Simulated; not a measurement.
# BaAlSiH (P3m1): further runs, part 2 of 2

Earlier steps stand in the parts before.

### Step 3. Relaxation of cell and atoms, RPBE

File input.yaml:

```yaml
crystal:
  lattice:
    - [4.3342275204, 0.0, 0.0]
    - [-2.1671137602, 3.7535511384, 0.0]
    - [0.0, 0.0, 5.262552]
  atoms:
    - { symbol: Ba, position: [0.0, 0.0, 0.000436] }
    - { symbol: Si, position: [0.3333333333, 0.6666666667, 0.542307] }
    - { symbol: Al, position: [0.6666666667, 0.3333333333, 0.465248] }
    - { symbol: H, position: [0.6666666667, 0.3333333333, 0.13491] }
hamiltonian:
  xc: rpbe
  pseudopotentials: { kind: paw }
kpoints:
  mp_grid: { grid: [7, 7, 5] }
scf:
  occupations: { method: fermi_dirac, width: 0.05 }
output:
  forces: true
  stress: true
  eigenvalues: true
  write_density: true
  write_potential: true
  elf: true
  volumetric_format: npy
relax:
  f_tol: 0.01
  max_steps: 40
  cell: { stress_tol: 0.05 }
```

Potentials or basis: built-in PAW.

Command:

```sh
dft run input.yaml --threads 2 --pin off --max-ram 5632MiB --backend cpu --events-out ev --progress --plain --runs-dir out
```

What it wrote:

```text
Warning: RAYON_NUM_THREADS=2 ignored (pool sized by the plan → 2); use --threads N
Engine: dft, x86_64-unknown-linux-gnu
Pseudopotentials: kind: paw
Pseudopotential: Ba, paw, valence charge 10, recommended cutoff 420 eV (normal), Ba.paw
Pseudopotential: Si, paw, valence charge 4, recommended cutoff 420 eV (normal), Si.paw
Pseudopotential: Al, paw, valence charge 3, recommended cutoff 420 eV (normal), Al.paw
Pseudopotential: H, paw, valence charge 1, recommended cutoff 420 eV (normal), H.paw
Functional definition: RPBE
  parameter kappa = 0.804
  parameter beta = 0.06672455060314922
  exchange = rpbe_x(kappa = kappa, mu = beta*pi^2/3)
  correlation = pbe_c(beta = beta)
Crystal: 4 atoms, lattice volume = 85.615 Å³
Basis set: ecut = 420 eV, 1691 PW (Γ), exchange–correlation on 60×60×72 points (8 copies of the dense FFT grid, shifted against one another)
[... 124 lines left out ...]
       -0.027326       0.000000      -0.000000
        0.000000      -0.027326       0.000000
       -0.000000       0.000000       0.008840
  P = ⅓ Tr σ = -0.0153 GPa (-0.153 kbar)
--- Band table (eV; the first three rows and the last of 32) ---
  k-point 0: bands = ["-20.6222", "-5.9873", "-5.6608", "-5.6608", "-1.8649", "2.6348", "5.9632", "6.3060", "6.3060", "8.0773", "9.8129", "9.8129", "10.8488"]
  k-point 1: bands = ["-20.6214", "-6.0584", "-5.6587", "-5.6587", "-1.6317", "2.3137", "6.1782", "6.3937", "6.3937", "8.2293", "9.2174", "9.2174", "10.2373"]
  k-point 2: bands = ["-20.6201", "-6.1652", "-5.6552", "-5.6552", "-1.1994", "1.7630", "6.5608", "6.5608", "6.5682", "8.4694", "8.7098", "8.7098", "9.5355"]
  k-point 31: bands = ["-20.5738", "-6.1439", "-5.9524", "-5.9221", "-0.0468", "1.1995", "3.7520", "4.5325", "6.2199", "9.8725", "10.1336", "10.5878", "11.0386"]
--- Relaxed structure (6 steps of the walk, 5 accepted, 1 SCFs on fresh bases) ---
  F+E_penalty+E_count = -7156.21889498 eV   max|allowed force component| = 3.930e-3 eV/Å   (the final SCF, on the basis selected at the relaxed cell)
  cell:  # Å, volume = 87.4648 Å³
    - [4.361934685037562, 0.0, 7.247069969786063e-18]
    - [-2.180967342518781, 3.7775462468910033, -3.623534984893032e-18]
    - [8.799280237222504e-18, 1.2264564537793342e-33, 5.30816725971848]
  atoms:
    - { symbol: Ba, position: [-3.237011547354594e-17, -1.850371707600888e-17, 0.0005204902071077904] }
    - { symbol: Si, position: [0.3333333333333333, 0.6666666666666667, 0.5443428301887557] }
    - { symbol: Al, position: [0.6666666666666666, 0.33333333333333326, 0.4638122194172392] }
    - { symbol: H, position: [0.6666666666666666, 0.33333333333333326, 0.13422546018689732] }
```

rho_z.tsv:

```text
# z_ang	rho[e/angstrom^3]
# format = dft-planar-average/11
# lattice	4.361934685	0.000000000	0.000000000
# lattice	-2.180967343	3.777546247	-0.000000000
# lattice	0.000000000	0.000000000	5.308167260
# sites	4
# site	56	-0.000000000	-0.000000000	0.002762849
# site	14	-0.000000000	2.518364165	2.889462789
# site	13	2.180967343	1.259182082	2.461992838
# site	1	2.180967343	1.259182082	0.712491193
0.000000	3.257486e-1
0.147449	3.337448e-1
0.294898	3.413788e-1
0.442347	3.414799e-1
0.589796	3.248896e-1
0.737245	2.851211e-1
[... 28 lines left out ...]
5.013269	3.115391e-1
5.160718	3.193073e-1
```

Run time: 19 s. Hardware: 2 threads of Intel Xeon Platinum 8259CL at 2.50GHz (Skylake/Cascade Lake), shared host; peak memory 0.48 GiB.

Results:

- Free energy: -7156.2189 eV
- Relaxed volume: 21.87 Å³/atom
- Relaxed cell: a = 4.362 Å, b = 4.362 Å, c = 5.308 Å, α = 90.00°, β = 90.00°, γ = 120.00°
- Space group after relaxing (to 0.05 Å): P3m1 (No. 156)
- Energy gained by relaxing: 1.6 meV/atom
- Ionic steps: 6
- Pressure after relaxing: 0.0 GPa
- Largest force after relaxing: 0.004 eV/Å
- Band gap on the k mesh: 0.92 eV, indirect (least direct gap 1.21 eV)

Forces in eV/Å, atoms in the order of the input:
```
Ba   0.000  0.000  0.004
Si   0.000  0.000  0.002
Al   0.000  0.000 -0.004
H    0.000  0.000 -0.002
```

The path:
| step | energy change (eV) | largest force (eV/Å) | volume (Å³) |
| --- | --- | --- | --- |
| 1 | 0.0000 | 0.0603 | 85.62 |
| 2 | -0.0040 | 0.1227 | 87.35 |
| 3 | -0.0051 | 0.0555 | 87.17 |
| 4 | -0.0056 | 0.0219 | 87.53 |
| 5 | -0.0057 | 0.0038 | 87.46 |
| 6 | -0.0062 | 0.0039 | 87.46 |

Final structure:
```xyz
4
Lattice="4.3619 0.0000 0.0000 -2.1810 3.7775 0.0000 0.0000 0.0000 5.3082" Properties=species:S:1:pos:R:3 pbc="T T T"
Ba    0.0000    0.0000    0.0028
Si    0.0000    2.5184    2.8895
Al    2.1810    1.2592    2.4620
H     2.1810    1.2592    0.7125
```

Caveat: odd divisions of the mesh miss points on the zone boundary, where band edges often lie, so the gap on the mesh can be too wide; the plane-wave basis is chosen anew once the cell has moved, so the energies of steps on either side of that aren't comparable; spin-orbit coupling is left out, which moves the levels of the heavy elements; the PAW data sets come from PBE, with cores solved anew for the run's functional, which leaves a small shift of forces and pressure. A k mesh can miss the band edges.

### Step 4. Relaxation of cell and atoms, revPBE

Changes to input.yaml since step 3:

```diff
@@ -11,3 +11,3 @@
 hamiltonian:
-  xc: rpbe
+  xc: revpbe
   pseudopotentials: { kind: paw }
@@ -21,6 +21,2 @@
   eigenvalues: true
-  write_density: true
-  write_potential: true
-  elf: true
-  volumetric_format: npy
 relax:
```

Command:

```sh
dft run input.yaml --threads 2 --pin off --max-ram 5632MiB --backend cpu --events-out ev --progress --plain --runs-dir out
```

Run time: 20 s. Hardware: 2 threads of Intel Xeon Platinum 8259CL at 2.50GHz (Skylake/Cascade Lake), shared host; peak memory 0.48 GiB.

It converged, with:

```
Free energy                            : -7151.7468 eV
Relaxed volume                         : 21.68 Å³/atom
Relaxed cell                           : a = 4.353 Å, b = 4.353 Å, c = 5.284 Å, α = 90.00°, β = 90.00°, γ = 120.00°
Space group after relaxing (to 0.05 Å) : P3m1 (No. 156)
Energy gained by relaxing              : 0.7 meV/atom
Ionic steps                            : 6
Pressure after relaxing                : 0.0 GPa
Band gap on the k mesh                 : 0.90 eV, indirect (least direct gap 1.20 eV)
```

Forces in eV/Å, atoms in the order of the input:
```
Ba   0.000  0.000  0.000
Si   0.000  0.000 -0.002
Al   0.000  0.000  0.002
H    0.000  0.000 -0.001
```

The path:
```tsv
step	energy change (eV)	largest force (eV/Å)	volume (Å³)
1	0.0000	0.0628	85.62
2	-0.0018	0.0824	86.61
3	-0.0024	0.0262	86.55
4	-0.0025	0.0274	86.72
5	-0.0026	0.0026	86.70
6	-0.0028	0.0025	86.70
```

Final structure:
```
Ba Si Al H
1.0
     4.35287    0.00000    0.00000
    -2.17643    3.76970    0.00000
     0.00000    0.00000    5.28381
Ba Si Al H
1 1 1 1
Direct
  0.00000 0.00000 0.00107
  0.33333 0.66667 0.54452
  0.66667 0.33333 0.46407
  0.66667 0.33333 0.13324
```

Levels at points of the mesh, in eV from the valence-band top:
| k point | band 7 | band 8 | band 9 | band 10 | band 11 | band 12 |
| --- | --- | --- | --- | --- | --- | --- |
| (0.00, 0.00, 0.00) | -0.61 | -0.28 | -0.28 | 1.50 | 3.24 | 3.24 |

Caveat: odd divisions of the mesh miss points on the zone boundary, where band edges often lie, so the gap on the mesh can be too wide; the plane-wave basis is chosen anew once the cell has moved, so the energies of steps on either side of that aren't comparable; spin-orbit coupling is left out, which moves the levels of the heavy elements; the PAW data sets come from PBE, with cores solved anew for the run's functional, which leaves a small shift of forces and pressure.

### Step 5. Overview

```tsv
level	gap on the mesh (eV)	pressure (GPa)	relaxed volume (Å³/atom)
PBEsol	0.72	0.0	20.30
RPBE	0.92	0.0	21.87
revPBE	0.90	0.0	21.68
```

Alike in all rows: task relaxation of cell and atoms; potentials or basis built-in PAW; no spin polarisation; cell relaxed; k mesh 7 × 7 × 5; cutoff (eV) 420; smearing fermi-dirac 0.05 eV.

Caveats: odd divisions of the mesh miss points on the zone boundary, where band edges often lie, so the gap on the mesh can be too wide; the plane-wave basis is chosen anew once the cell has moved, so the energies of steps on either side of that aren't comparable; spin-orbit coupling is left out, which moves the levels of the heavy elements; the PAW data sets come from PBE, with cores solved anew for the run's functional, which leaves a small shift of forces and pressure.

Absolute energies hang on the potentials; compare differences alone.
